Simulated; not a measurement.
**Mn3InC (Pm-3m): equation of state**

The task here is to estimate one member of a computed series from the others.

Program: an electronic-structure code. Level of theory: DFT r²SCAN, scalar-relativistic, plane waves, PAW. These are calculated values, not measurements.

## The system as given

The structure is cubic, space group Pm-3m (No. 221). The conventional cell has a = 4.073 Å, b = 4.073 Å, c = 4.073 Å, α = 90.00°, β = 90.00°, γ = 90.00°. Around Mn (site symmetry 4/mmm) lie 2 C at 2.04 Å. Around In (site symmetry m-3m) lie 12 Mn at 2.88 Å. C (site symmetry m-3m) is surrounded by 6 Mn at 2.04 Å.

As a file:

```cif
data_structure
_symmetry_space_group_name_H-M 'Pm-3m'
_symmetry_Int_Tables_number 221
_cell_length_a 4.0730
_cell_length_b 4.0730
_cell_length_c 4.0730
_cell_angle_alpha 90.000
_cell_angle_beta 90.000
_cell_angle_gamma 90.000
_cell_volume 67.57
loop_
_atom_site_label
_atom_site_type_symbol
_atom_site_symmetry_multiplicity
_atom_site_Wyckoff_symbol
_atom_site_fract_x
_atom_site_fract_y
_atom_site_fract_z
_atom_site_occupancy
Mn1 Mn 3 d 0.50000 0.00000 0.00000 1
In1 In 1 b 0.50000 0.50000 0.50000 1
C1 C 1 a 0.00000 0.00000 0.00000 1
```

An earlier run at r²SCAN left this cell at 13.514 Å³/atom and -0.01 GPa (10×10×10 mesh).

Volume factors to run: 0.980, 1.020, 0.960, 1.040.

Set-up of the first run:

Input file input.yaml:

```yaml
crystal:
  lattice:
    - [4.0456663185, 0.0, 0.0]
    - [0.0, 4.0456663185, 0.0]
    - [0.0, 0.0, 4.0456663185]
  atoms:
    - { symbol: Mn, position: [0.5, 0.0, 0.0], spin: 3.4 }
    - { symbol: Mn, position: [0.0, 0.0, 0.5], spin: 3.4 }
    - { symbol: Mn, position: [0.0, 0.5, 0.0], spin: 3.4 }
    - { symbol: In, position: [0.5, 0.5, 0.5] }
    - { symbol: C, position: [0.0, 0.0, 0.0] }
basis:
  ecutwfc: 500
  ecutrho_ratio: 4
kpoints:
  mp_grid: { grid: [10, 10, 10] }
hamiltonian:
  xc: r2scan
scf:
  occupations: { method: gaussian, width: 0.05 }
output:
  forces: true
  stress: true
  eigenvalues: true
  populations: true
magnetization:
  spin_polarized: true
```

Launch:

```bash
$ dft run input.yaml --threads 2 --pin off --max-ram 5120MiB --backend cpu --events-out ev --progress --plain --runs-dir out
```

Steps of the session up to this table: Scaling the volume by 0.980; Scaling the volume by 1.020; Scaling the volume by 0.960; At 1.040 of the relaxed volume.

One of the session's tables, all rows but one given; the rest of the session is left out.

It belongs to the step «Energy and pressure against volume». 

| volume (Å³/atom) | energy (meV/atom) | pressure (GPa) | moment of atom 1 (μB) |
| --- | --- | --- | --- |
| 12.973 | 10.33 | 5.88 | 3.01 |
| 13.243 | 2.55 | 3.11 | 3.06 |
| 13.514 | 0.00 | -0.01 | 3.09 |
| 13.784 | ? | ? | ? |
| 14.054 | 8.93 | -4.96 | 3.16 |

Q: Estimate the row for volume (Å³/atom) = 13.784 from the others.

Worked estimate for «energy (meV/atom)». A straight line through the neighbours (13.514, 0.00) and (14.054, 8.93) gives 0.00 + (8.93 − 0.00) × (13.784 − 13.514) / (14.054 − 13.514) = 4.47; a parabola fitted to 3 rows on both sides gives 2.13.

As computed: energy (meV/atom): 2.32; pressure (GPa): -2.71; moment of atom 1 (μB): 3.12. In «energy (meV/atom)» the line misses by +2.15 and the parabola by -0.19.

To keep in mind: Warnings in the runs' records: stability check not made.

Run times: 5 of the runs behind this (inputs of 5 atoms) took 47 s to 1.7 min of wall time each (median 49 s), on 2 threads of Intel Xeon Platinum 8259CL (Skylake/Cascade Lake). The hosts were shared with other jobs. The program was a development build.
